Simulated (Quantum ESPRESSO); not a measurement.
The system is SrNbO3.

```
Nb Sr O
1.0
     4.06969    0.00000    0.00000
     0.00000    4.06969    0.00000
     0.00000    0.00000    4.06969
Nb Sr O
1 1 3
Direct
  0.00000 0.00000 0.00000
  0.50000 0.50000 0.50000
  0.50000 0.00000 0.00000
  0.00000 0.00000 0.50000
  0.00000 0.50000 0.00000
```

The cell comes from a database or a generator and needn't be the stable form of this composition.

* Program: Quantum ESPRESSO 7.5
* Task: phonons
* Functional: PBEsol
* Potentials or basis: GBRV 1.5 PBEsol
* Cutoff: 612 eV
* Density cutoff: 4898 eV
* k mesh: 7 × 7 × 7
* Occupations: cold, width 0.136 eV
* Spin: no spin polarisation
* Mixing beta: 0.5
* Most SCF iterations: 120
* SCF threshold: 1e-09 Ry

The cell and the atoms were relaxed first, to 12.96 Å³/atom (a = 4.017 Å, b = 4.017 Å, c = 4.017 Å, α = 90.00°, β = 90.00°, γ = 90.00°), and the response was taken there.

**Question.** Which optical modes does the crystal have at the zone centre, and which show in infrared and Raman spectra?

**Answer.** The optical modes are 3T1u + T2u. Infrared active: 3T1u. None is Raman active.

Optical modes at Γ, degenerate ones joined:
```csv
cm⁻¹,components,symmetry,active in
91,3,T1u,IR
295,3,T2u,silent
362,3,T1u,IR
624,3,T1u,IR
```

Caveat: the mesh is thin for the phonons of a metal; an odd number of electrons without spin polarisation forces a metal; a magnetic or distorted state may lie lower.

Timing: a run of the PBEsol phonon calculation behind this took 46 min of wall time on one thread of Intel Xeon at 2.5 GHz (Skylake/Cascade Lake). The host was shared with other jobs, which can slow a run.
